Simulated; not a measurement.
WO₃: Coordination and O-17 quadrupole coupling

Cell: a computed structure from the Materials Project (it need not be an observed phase), taken as it stands.

Space group P4/ncc:1 (No. 130); a = 5.2366, c = 7.8992 Å.

| site | Wyckoff | site symmetry | x | y | z |
| --- | --- | --- | --- | --- | --- |
| W | 4c | 4.. | 0.0000 | 0.5000 | 0.2167 |
| O5 | 8f | ..2 | 0.2970 | 0.2970 | 0.7500 |
| O13 | 4c | 4.. | 0.0000 | 0.5000 | 0.9942 |

One atom of each set is listed.

The numbers come from a DFT calculation (PBE, plane waves and PAW, scalar-relativistic, 420 eV cutoff, Γ-centred 4×4×3 k-points, Fermi–Dirac smearing 0.02 eV).

Q(O-17) = -25.58 mb.

Task: Rank these O sites by |C_Q|, smallest first.
A. O5: 2 W at 1.90 Å, angle 159°
B. O13: 2 W at 1.76–2.19 Å, angle 180°

Result: B (1.09 MHz, η = 0.00), A (2.79 MHz, η = 0.46).

An axis of threefold or higher order runs through O13, so V_zz lies along it and η is zero.

Without spin–orbit coupling the gradients at and beside W can be off by some per cent, at some sites by more.

The run behind this (16 atoms in its input) needed 19 s of wall time on one thread of Arm Neoverse V1. Launch command: `dft run input.yaml --threads 1 --pin off --max-ram 2560MiB --backend cpu --events-out ev --progress --plain --runs-dir out`. The host was shared, so the time is rough. The program was a development build.
